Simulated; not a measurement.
## Random displacements in CdTe

These are results of DFT PBE, scalar-relativistic, plane waves, PAW, not measurements. Cutoff 420 eV, Γ-centred 6×6×4 k-points, Gaussian smearing of 0.05 eV. Spin–orbit coupling is left out, which matters for the heavy elements here. No spin polarisation. Energies are free energies at this smearing, counted from the undisturbed cell; pressure is positive in compression.

The undisturbed cell (relaxed at this level; this wurtzite form isn't the usual structure):

```xyz
4
Lattice="4.6767 0.0000 0.0000 -2.3384 4.0502 0.0000 0.0000 0.0000 7.6655" Properties=species:S:1:pos:R:3 pbc="T T T"
Cd    0.0000    2.7001    0.0017
Cd    2.3384    1.3501    3.8344
Te    0.0000    2.7001    2.8729
Te    2.3384    1.3501    6.7056
```

The atoms are displaced (Å, in the unstrained cell):

| atom | ux | uy | uz |
| --- | --- | --- | --- |
| Cd1 | 0.097 | -0.051 | 0.268 |
| Cd2 | -0.198 | 0.087 | -0.329 |
| Te3 | -0.078 | -0.046 | -0.077 |
| Te4 | 0.179 | 0.010 | 0.138 |

Strain (Voigt, engineering shear): (0.0088, 0.0686, -0.0172, 0.0155, 0.0796, -0.0049).

(1) What are the energy change, the stress and the forces?

Results:

(1) ΔE = 242.8 meV/atom; stress (xx, yy, zz, yz, xz, xy; compression positive) (-0.17, -3.06, 5.81, -0.24, -0.85, -0.14) GPa; gap on the mesh 0.22 eV.
| atom | Fx (eV/Å) | Fy | Fz |
| --- | --- | --- | --- |
| Cd1 | 0.19 | 0.07 | -3.41 |
| Cd2 | 0.46 | -0.58 | 0.91 |
| Te3 | -0.42 | 0.69 | 2.95 |
| Te4 | -0.22 | -0.18 | -0.44 |

Cost: 1 run of about 0.59 core-minutes, on Intel Xeon Platinum 8259CL (Skylake/Cascade Lake) (shared hosts).